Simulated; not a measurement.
LiAg: electron density at the nuclei under pressure

```
CELL_PARAMETERS angstrom
3.16800 0.00000 0.00000
0.00000 3.16800 0.00000
0.00000 0.00000 3.16800
ATOMIC_POSITIONS crystal
Li 0.00000 0.00000 0.00000
Ag 0.50000 0.50000 0.50000
```

Atom numbers follow the list: Li1, Ag2.

Conventional cell: a = 3.168 Å, b = 3.168 Å, c = 3.168 Å, α = 90.00°, β = 90.00°, γ = 90.00°. Li (atom 1) has 8 Ag at 2.74 Å as nearest neighbours. Ag (atom 2) has 8 Li at 2.74 Å as nearest neighbours.

The geometry is COD entry 9008815, unchecked; take it as a test cell.

Theory: DFT, LDA, all-electron PAW with datasets made for the crystal, scalar-relativistic.

Numerical set-up: a Γ-centred 13×13×13 k mesh, Fermi–Dirac smearing of 0.05 eV, cutoff 260 eV (chosen by the program for this cell), no spin polarisation.

The contact density is the mean electron density over the nuclear volume; its changes follow the s electrons' response to bonding and compression. Changes below are taken from the unscaled cell, where it is 91.5511 e/Å³ at Li1, 944564 e/Å³ at Ag2.

The datasets are made afresh for each cell, so very small changes are uncertain.

(1) Does compression raise or lower the contact density at Ag2?

(2) Tabulate the changes with volume.

## Answers

(1) It raises it, by 6.47 e/Å³ over the whole range.

(2) 
| V/V(cell) | P (GPa) | Δρ(0) Li1 (e/Å³) | Δρ(0) Ag2 (e/Å³) |
| --- | --- | --- | --- |
| 0.9400 | -2.8 | 0.05 | 3.51 |
| 0.9600 | -3.7 | 0.03 | 2.27 |
| 0.9800 | -4.5 | 0.02 | 1.11 |
| 0.9900 | -4.8 | 0.01 | 0.55 |
| 1.0000 | -5.2 | 0.00 | 0.00 |
| 1.0100 | -5.5 | -0.01 | -0.46 |
| 1.0200 | -5.8 | -0.01 | -0.99 |
| 1.0400 | -6.3 | -0.03 | -2.00 |
| 1.0600 | -6.8 | -0.04 | -2.96 |

Cost: 9 timed runs behind this (inputs of 2 atoms) needed 4 to 8.1 s of wall time each (median 5.2 s), on one thread of Arm Neoverse V2. Launch command: `dft run input.yaml --threads 1 --pin off --max-ram 3072MiB --backend cpu --events-out ev --progress --plain --runs-dir out`. The hosts were shared, and the program was a development build.
